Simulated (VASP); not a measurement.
# Hf3S8 (a cell with a defect) in VASP: a series of runs, part 2 of 2

VASP 6.6.1. Earlier steps stand in the parts before.

### 3 Single point, PBEsol (Hf vacancy; atom 1 moved 0.000 of the way to it and -0.350 Å across, host rigid)

INCAR reads:

```
SYSTEM = Hf3S8
ALGO     = Fast           ! electronic algorithm
EDIFF    = 1E-6           ! SCF threshold, eV
ENCUT    = 520            ! plane-wave cutoff, eV
GGA      = PS             ! functional
ISIF     = 2              ! what is computed and relaxed
ISMEAR   = 0              ! smearing method
LASPH    = .True.         ! aspherical terms in the spheres
LCHARG   = .True.         ! write CHGCAR
LELF     = .True.         ! ELF
LREAL    = .False.        ! projectors in reciprocal space
LVHAR    = .True.       
LWAVE    = .False.        ! write WAVECAR
NBANDS   = 50             ! bands
NELECT   = 82.0         
NELM     = 100            ! most SCF steps
PREC     = Accurate       ! precision mode
SIGMA    = 0.05           ! smearing width, eV
```

KPOINTS reads:

```
k-points
0
Gamma
  4 4 4
  0 0 0
```

POSCAR reads:

```
Hf3S8
1.0
   -1.7964133763      3.1114792391     -5.9458943926
   -1.7964133763      3.1114792391      5.9458943926
    7.1856535050      0.0000000000      0.0000000000
Hf S
3 8
Direct
   -0.0281216725     -0.0281216725      0.4437566551
    0.5000000000      0.5000000000      0.0000000000
    0.0000000000      0.0000000000      0.0000000000
    0.7885426398      0.5447906936      0.3333333333
    0.2885426398      0.0447906936      0.3333333333
    0.7885426398      0.5447906936      0.8333333333
    0.2885426398      0.0447906936      0.8333333333
    0.2114573602      0.4552093064      0.1666666667
    0.7114573602      0.9552093064      0.1666666667
    0.2114573602      0.4552093064      0.6666666667
    0.7114573602      0.9552093064      0.6666666667
```

Potentials or basis: VASP PAW PBE potentials, release 64 (Hf_pv, S).

Run with:

```
cat potpaw_PBE.64/Hf_pv/POTCAR potpaw_PBE.64/S/POTCAR > POTCAR
mpirun -np 1 vasp_std > vasp.out
```

It took 7.4 min on 1 thread of Intel Xeon Platinum 8488C (Sapphire Rapids), shared host; peak memory 0.52 GiB.

The run converged. Its results:

```yaml
Free_energy: -65.7630 eV
Largest_force: 4.797 eV/Å
Band_gap_on_the_k_mesh: 0.52 eV, indirect (least direct gap 0.66 eV)
```

Forces on the atoms (eV/Å):
```
Hf   4.020  2.321 -1.209
Hf  -0.921 -1.824 -0.141
Hf  -2.040  0.114 -0.141
S   -0.455  0.168  0.453
S   -0.082 -0.478  0.453
S    0.609  0.352  0.822
S    0.093  0.054  0.260
S   -0.523 -0.302 -0.772
S   -1.357 -0.784  1.890
S    0.595 -0.275 -0.807
S    0.060  0.653 -0.807
```

Levels at points of the mesh, in eV from the valence-band top:
```tsv
k point	band 37	band 38	band 39	band 40	band 41	band 42	band 43	band 44	band 45	band 46
(0.00, 0.00, 0.00)	-0.93	-0.90	-0.16	-0.09	-0.03	0.64	0.66	0.71	2.66	2.69
(0.50, 0.00, 0.00)	-1.40	-1.07	-0.98	-0.74	-0.10	0.84	1.26	2.02	2.31	2.52
(0.00, 0.50, 0.00)	-1.27	-0.88	-0.79	-0.39	-0.16	0.75	1.55	1.95	2.25	2.38
(0.50, 0.50, 0.00)	-1.25	-1.06	-0.65	-0.22	-0.13	0.52	0.73	0.92	2.60	2.72
(0.00, 0.00, 0.50)	-1.35	-0.98	-0.74	-0.38	0.00	0.71	1.27	1.28	2.47	2.66
(0.50, 0.50, 0.50)	-1.38	-1.25	-1.02	-0.79	-0.24	0.65	1.37	1.65	2.49	2.80
```

Caveat: the cell carries a net charge on a neutralising background, which shifts energy and pressure; the cell is charged against a uniform background, so pressure and absolute levels hang on convention; the PAW data sets were made with another functional, which shifts forces and pressure a little; spin-orbit coupling is left out, which moves the levels of the heavy elements.

### 4 Single point, PBEsol (Hf vacancy; atom 1 moved 0.250 of the way to it and -0.525 Å across, host rigid)

INCAR reads:

```
PREC = Accurate
ENCUT = 520
EDIFF = 1E-7
ISMEAR = 0
SIGMA = 0.05
LREAL = F
LASPH = T
NELM = 100
ALGO = Fast
ISIF = 2
LWAVE = F
LCHARG = F
GGA = PS
NBANDS = 50
NELECT = 82.0
```

KPOINTS reads:

```
Automatic mesh
0
Gamma
  4 4 4
```

Edit POSCAR of step 3 so:

```diff
@@ -8,3 +8,3 @@
 Direct
-   -0.0281216725     -0.0281216725      0.4437566551
+   -0.1671825087     -0.1671825087      0.4156349826
     0.5000000000      0.5000000000      0.0000000000
```

Potentials or basis: VASP PAW PBE potentials, release 64 (Hf_pv, S).

Run with:

```
cat potpaw_PBE.64/Hf_pv/POTCAR potpaw_PBE.64/S/POTCAR > POTCAR
mpirun -np 1 vasp_std > vasp.out
```

OUTCAR:

```text
PREC = Accurate
   ENCUT = 520
   EDIFF = 1E-7
   ISMEAR = 0
   LREAL = F
   LASPH = T
   NELM = 100
   ISIF = 2
   GGA = PS
   NELECT = 82.0

 ion  position               nearest neighbor table
   1  0.833  0.833  0.416-   4 1.78   9 2.30  11 2.31   2 2.74   5 3.10   7 3.11   3 3.74   3 3.75

   2  0.500  0.500  0.000-   4 2.53  10 2.53   9 2.53   7 2.53   6 2.53   8 2.53   1 2.74   3 3.59
                             3 3.59
   3  0.000  0.000  0.000-   5 2.53  11 2.53   8 2.53   6 2.53   9 2.53   7 2.53   2 3.59   2 3.59
                             1 3.74   1 3.75
[... 1504 lines left out ...]
  external PRESSURE =     280.4831332 kB  Pullay stress =       0.0000000 kB

 VOLUME and BASIS-vectors are now :
 -----------------------------------------------------------------------------
  energy-cutoff  :      520.00
  volume of cell :      265.88
      direct lattice vectors                 reciprocal lattice vectors
    -1.796413376  3.111479239 -5.945894393     0.000000000  0.160695271 -0.084091638
    -1.796413376  3.111479239  5.945894393     0.000000000  0.160695271  0.084091638
     7.185653505  0.000000000  0.000000000     0.139166187  0.080347636  0.000000000

 POSITION                                       TOTAL-FORCE (eV/Angst)
 -----------------------------------------------------------------------------------
     -0.00556      5.18259      0.00000         2.422640     20.598331     19.102760
     -1.79641      3.11148      0.00000        -4.505899     -4.153424      1.434883
      0.00000      0.00000      0.00000         0.253878      0.606898     -1.355332
     -0.00000      4.14864     -1.44932         0.248374    -15.528098    -21.393383
      1.79641      1.03716     -1.44932        -0.034533     -1.286508      1.060853
      3.59283      4.14864     -1.44932         0.717347      0.245231      0.605137
      5.38924      1.03716     -1.44932         0.139425     -0.404364      0.356446
      0.00000      2.07432      1.44932        -0.393943      0.094626     -0.611731
     -1.79641      5.18580      1.44932        -1.461731     -0.602045      1.183792
      3.59283      2.07432      1.44932         1.216062      0.645971     -0.876758
      1.79641      5.18580      1.44932         1.398380     -0.216616      0.493333
 -----------------------------------------------------------------------------------
    total drift:                               -0.000028      0.000055     -0.000030

  FREE ENERGIE OF THE ION-ELECTRON SYSTEM (eV)
  ---------------------------------------------------
  free  energy   TOTEN  =       -58.1304647492 eV

  energy  without entropy=      -58.1280547138  energy(sigma->0) =      -58.12925973
```

It took 14 min on 1 thread of Intel Xeon Platinum 8488C (Sapphire Rapids), shared host; peak memory 0.6 GiB.

What came out:

```
Free energy            : -58.1305 eV
Largest force          : 28.197 eV/Å
Band gap on the k mesh : none (metal or under the smearing width)
```

Forces in eV/Å, atoms in the order of the input:
```
Hf    2.423  20.598  19.103
Hf   -4.506  -4.153   1.435
Hf    0.254   0.607  -1.355
S     0.248 -15.528 -21.393
S    -0.035  -1.287   1.061
S     0.717   0.245   0.605
S     0.139  -0.404   0.356
S    -0.394   0.095  -0.612
S    -1.462  -0.602   1.184
S     1.216   0.646  -0.877
S     1.398  -0.217   0.493
```

Caveat: the cell carries a net charge on a neutralising background, which shifts energy and pressure; the cell is charged against a uniform background, so pressure and absolute levels hang on convention; the pressure on the cell as given is tens of GPa; the PAW data sets were made with another functional, which shifts forces and pressure a little. Spin-orbit coupling is left out, which matters for the levels of Hf.
